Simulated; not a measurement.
Crystal: MnRh.

```xyz
2
Lattice="3.0440 0.0000 0.0000 0.0000 3.0440 0.0000 0.0000 0.0000 3.0440" Properties=species:S:1:pos:R:3 pbc="T T T"
Rh    1.5220    1.5220    1.5220
Mn    0.0000    0.0000    0.0000
```

Base run:

* Program: an electronic-structure code
* Functional: PBEsol
* Potentials or basis: all-electron LAPW, scalar-relativistic
* Cutoff: 277 eV
* Density cutoff: 1107 eV
* Basis error allowed: 0.001 eV/atom
* k mesh: 9 × 9 × 9
* Occupations: fermi-dirac, width 0.05 eV
* Spin: collinear spin, ferromagnetic start
* Starting moments: [0.6, 4.0] μB

Its results: pressure -10.2 GPa; net moment 4.08 μB per cell; site moments Rh +0.52; Mn +3.52 μB.

Problem. The run is repeated on the same cell with these changes: functional from PBEsol to LDA. What comes out?

Solution. Pressure -16.5 GPa; net moment 4.06 μB per cell; site moments Rh +0.55; Mn +3.45 μB.

LDA binds more tightly than PBEsol, so the same cell stands under less pressure.

Not every run made on this cell is shown here.

Time and hardware: of two timed runs behind this (inputs of 2 atoms), the shorter needed 5.6 s of wall time and the longer 7.4 s, on 2 threads of AMD EPYC 9R45 (Zen 5) or Intel Xeon 6975P-C (Granite Rapids). The hosts were shared, and the program was a development build.
